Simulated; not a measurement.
A 2-atom cell of CsI started from a crystallographic database, relaxed with r2SCAN. Space group Pm-3m (No. 221), cubic; a = 4.608 Å in the conventional setting, 48.93 Å³ an atom. Around Cs lie 8 I at 3.99 Å; around I lie 8 Cs at 3.99 Å.

The axes x, y and z are those of this cell:
```yaml
crystal:
  lattice:
    - [4.60808, 0.00000, 0.00000]
    - [0.00000, 4.60808, 0.00000]
    - [0.00000, 0.00000, 4.60808]
  atoms:
    - { symbol: Cs, position: [0.00000, 0.00000, 0.00000] }
    - { symbol: I, position: [0.50000, 0.50000, 0.50000] }
```

Unstrained: PBE gives an indirect gap of 3.802 eV, from M to Γ; the least direct gap is 3.891 eV at Γ. r2SCAN gives an indirect gap of 4.517 eV, from M to Γ; the least direct gap is 4.607 eV at Γ. With HSE06 the valence top lies at M and the conduction bottom at Γ, 4.795 eV higher; the smallest vertical gap, at Γ, is 4.891 eV. Meshes: PBE 6×6×6, r2SCAN 6×6×6, HSE06 4×4×4. Strains are changes of length per length. After each strain the atoms were relaxed again with r2SCAN within the symmetry that the strain leaves, so tilts or polar shifts that break it weren't tested; points keep the names that they have in the unstrained zone. (Simulation; spin polarisation is off.)

Problem. Estimate what isotropic +2.62 % on every length does to the gap.

Solution. PBE: the gap goes from 3.802 to 3.574 eV (-0.228 eV). r2SCAN: the gap goes from 4.517 to 4.256 eV (-0.261 eV). HSE06: the gap goes from 4.795 to 4.546 eV (-0.249 eV). The r2SCAN energy rises by 9.9 meV an atom.

Problem. For epitaxial +1.02 % in the xy plane, how far does the free direction move, and what happens to the gap?

Solution. The normal strain at zero normal stress is -0.51 %, 0.50 of the in-plane strain with the sign turned. PBE: the gap goes from 3.802 to 3.709 eV (-0.093 eV). r2SCAN: the gap goes from 4.517 to 4.412 eV (-0.105 eV). HSE06: the gap goes from 4.795 to 4.695 eV (-0.100 eV).

Spin-orbit coupling is left out, which matters wherever the heavy atoms make up the band edges.

The meshes of the hybrids are coarse, so their gaps aren't converged to the digits shown.

Wall time of the runs with 2 atoms in the input: PBE single point (3 runs), 1.7 to 3.2 s each; r2SCAN single point (3 runs), 4.1 to 7 s each; HSE06 single point (3 runs), 44 to 57 s each. They ran on 4 threads of Arm Neoverse N1. Launch command of the longest: `dft run input.yaml --threads 4 --pin off --max-ram 3686MiB --backend cpu --events-out ev --progress --plain --runs-dir out`. The times give a sense of scale, and aren't a controlled comparison. The hosts were shared, so the times are rough. The program was a development build.
